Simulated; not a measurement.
Set up this calculation, as the native input.

```
Task                : single point
Functional          : PBE
Potentials or basis : built-in PAW
Cutoff              : 420 eV (not typed: the program's choice for these potentials)
k mesh              : 7 × 7 × 7
Occupations         : fermi-dirac, width 0.05 eV
Spin                : no spin polarisation
```

Crystal: TbCd.

```
CELL_PARAMETERS angstrom
3.73400 0.00000 0.00000
0.00000 3.73400 0.00000
0.00000 0.00000 3.73400
ATOMIC_POSITIONS crystal
Tb 0.00000 0.00000 0.00000
Cd 0.50000 0.50000 0.50000
```

The input as run:

input.yaml

```yaml
crystal:
  lattice:
    - [3.734, 0.0, 0.0]
    - [0.0, 3.734, 0.0]
    - [0.0, 0.0, 3.734]
  atoms:
    - { symbol: Tb, position: [0.0, 0.0, 0.0] }
    - { symbol: Cd, position: [0.5, 0.5, 0.5] }
hamiltonian:
  xc: pbe
  pseudopotentials: { kind: paw }
kpoints:
  mp_grid: { grid: [7, 7, 7] }
scf:
  occupations: { method: fermi_dirac, width: 0.05 }
output:
  forces: true
  stress: true
  eigenvalues: true
```

Potentials or basis: built-in PAW.

Launch:

```bash
$ dft run input.yaml --threads 2 --pin off --max-ram 5632MiB --backend cpu --events-out ev --progress --plain --runs-dir out
```

Results of the run:

| Item | Value |
| --- | --- |
| Pressure | 2.4 GPa |
| Band gap on the k mesh | none (metal or under the smearing width) |

Caveat: without U or exact exchange the f levels are misplaced, which can close gaps and shift moments and volumes.

It took 0.95 s on 2 threads of Arm Neoverse V2, on a shared host, peak memory 0.32 GiB.
